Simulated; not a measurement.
Theory: DFT PBE, scalar-relativistic, plane waves, PAW. Settings: cutoff 420 eV, Γ-centred meshes spaced at most about 0.3 Å⁻¹ (2π included), Gaussian smearing. No spin polarisation.

These are static total energies at zero pressure.

Compare these two cells of La2S3, each relaxed at this level.

A.

```cif
data_structure
_symmetry_space_group_name_H-M 'P-3m1'
_symmetry_Int_Tables_number 164
_cell_length_a 4.6516
_cell_length_b 4.6516
_cell_length_c 7.1764
_cell_angle_alpha 90.000
_cell_angle_beta 90.000
_cell_angle_gamma 120.000
_cell_volume 134.48
loop_
_atom_site_label
_atom_site_type_symbol
_atom_site_symmetry_multiplicity
_atom_site_Wyckoff_symbol
_atom_site_fract_x
_atom_site_fract_y
_atom_site_fract_z
_atom_site_occupancy
La1 La 2 d 0.33333 0.66667 0.24038 1
S1 S 2 d 0.33333 0.66667 0.64720 1
S2 S 1 a 0.00000 0.00000 0.00000 1
```

B.

```cif
data_structure
_symmetry_space_group_name_H-M 'Pnma'
_symmetry_Int_Tables_number 62
_cell_length_a 7.6229
_cell_length_b 4.1625
_cell_length_c 15.8958
_cell_angle_alpha 90.000
_cell_angle_beta 90.000
_cell_angle_gamma 90.000
_cell_volume 504.38
loop_
_atom_site_label
_atom_site_type_symbol
_atom_site_symmetry_multiplicity
_atom_site_Wyckoff_symbol
_atom_site_fract_x
_atom_site_fract_y
_atom_site_fract_z
_atom_site_occupancy
La1 La 4 c 0.14649 0.25000 0.79500 1
La2 La 4 c 0.76407 0.25000 0.45605 1
S1 S 4 c 0.37123 0.25000 0.43261 1
S2 S 4 c 0.14534 0.25000 0.21957 1
S3 S 4 c 0.48811 0.75000 0.10942 1
```

Question: Which is lower in energy, and by how much?

Answer: B is lower, by 48 meV/atom. A has the La2O3 (A sesquioxide) type, space group P-3m1 (No. 164), 26.9 Å³/atom and a gap of 2.25 eV on its mesh; B has space group Pnma (No. 62), 25.2 Å³/atom and a gap of 1.03 eV. Counting S atoms around La (those within 1.25 times the shortest such distance or 1.15 times the sum of covalent radii; a plus sign parts nearer from farther groups; a slash parts the counts of unlike sites), A has La 4+3 and B has La 7/8. The denser one is the lower, and pressure would at first widen the difference. Origin: A, invented; B, reached from a Materials Project cell. Shaken at random and relaxed again, A came back. Checks on A: no imaginary mode on a 2×2×1 q mesh.

Kohn–Sham gaps at this level usually fall short of measured ones.
